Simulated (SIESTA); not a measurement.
The system is LiTaO3.

```
CELL_PARAMETERS angstrom
2.57700 1.48783 4.59433
-2.57700 1.48783 4.59433
0.00000 -2.97566 4.59433
ATOMIC_POSITIONS crystal
Ta 0.49910 0.49910 0.49910
Ta 0.99910 0.99910 0.99910
O 0.13630 0.77357 0.38073
O 0.77357 0.38073 0.13630
O 0.38073 0.13630 0.77357
O 0.88073 0.27357 0.63630
O 0.63630 0.88073 0.27357
O 0.27357 0.63630 0.88073
Li 0.21920 0.21920 0.21920
Li 0.71920 0.71920 0.71920
```

Base run:

```yaml
Program: SIESTA 5.4.2
Functional: PBEsol
Potentials_or_basis: PseudoDojo 0.4 standard (PBEsol files)
Basis: DZP (energy shift 0.003 Ry; two zetas on semicore shells)
Grid_cutoff: 800 Ry
Energy_shift: 0.003 Ry
k_mesh: 6 × 6 × 6
Occupations: fermi-dirac, width 0.05 eV
Spin: no spin polarisation
```

Its results: band gap on the k mesh 3.59 eV, indirect (least direct gap 3.60 eV); pressure 3.3 GPa; largest force 0.281 eV/Å.

Task: The run is repeated on the same cell with these changes: functional from PBEsol to LDA; potentials or basis from PseudoDojo 0.4 standard (PBEsol files) to PseudoDojo 0.4 standard (LDA files). What comes out?

Result: Band gap on the k mesh 3.54 eV, indirect (least direct gap 3.55 eV); pressure -2.8 GPa; largest force 0.130 eV/Å.

Caveats: short orbitals over semicore shells can move pressures by several GPa; spin-orbit coupling is left out, which moves the levels of the heavy elements; the basis of atomic orbitals isn't converged, which shifts pressures, moduli and gaps.

Wall times with 10 atoms in the input: LDA band structure, 3.3 min; PBEsol band structure, 3.4 min. They ran on one thread of Arm Neoverse V1. Launch command of the longer: `siesta < LiTaO3.fdf > LiTaO3.out 2>&1`. Each time covers all that its run computed. The hosts were shared with other jobs, which can slow a run.
